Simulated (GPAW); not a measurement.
MnN:

```
CELL_PARAMETERS angstrom
0.00000 2.11547 2.11547
2.11547 0.00000 2.11547
2.11547 2.11547 0.00000
ATOMIC_POSITIONS crystal
Mn 0.00000 0.00000 0.00000
N 0.75000 0.75000 0.75000
```

Measurements of this composition are mostly on another form, of space group No. 139.

Base run:

```yaml
Program: GPAW 26.7.0
Functional: PBE
Potentials_or_basis: GPAW PAW data sets (gpaw-data 1.2.1)
Cutoff: 800 eV
Basis: pw
k_mesh: 8 × 8 × 8
Occupations: fermi-dirac, width 0.05 eV
Spin: collinear spin, ferromagnetic start
Starting_moments: "[4.0, 0.0] μB"
Hubbard_terms: Mn d U = 2 eV
```

Its results: band gap on the k mesh none (metal or under the smearing width); pressure 40.3 GPa; net moment 2.69 μB per cell; site moments Mn +2.75; N -0.06 μB.

Problem. The run is repeated on the same cell with these changes: hubbard terms from Mn d U = 2 eV to Mn d U = 6 eV. What comes out?

Solution. Band gap on the k mesh none (metal or under the smearing width); pressure 90.0 GPa; net moment 3.98 μB per cell; site moments Mn +4.00; N -0.11 μB.

Caveats: the pressure on the cell as given is tens of GPa; a cell with one magnetic atom can't hold antiferromagnetic order, which such compounds often take.

Cost: of two timed runs behind this (PBE+U single point; inputs of 2 atoms), the shorter took 20 s of wall time and the longer 22 s, on one thread of Arm Neoverse V2. The hosts were shared, so the times are rough.
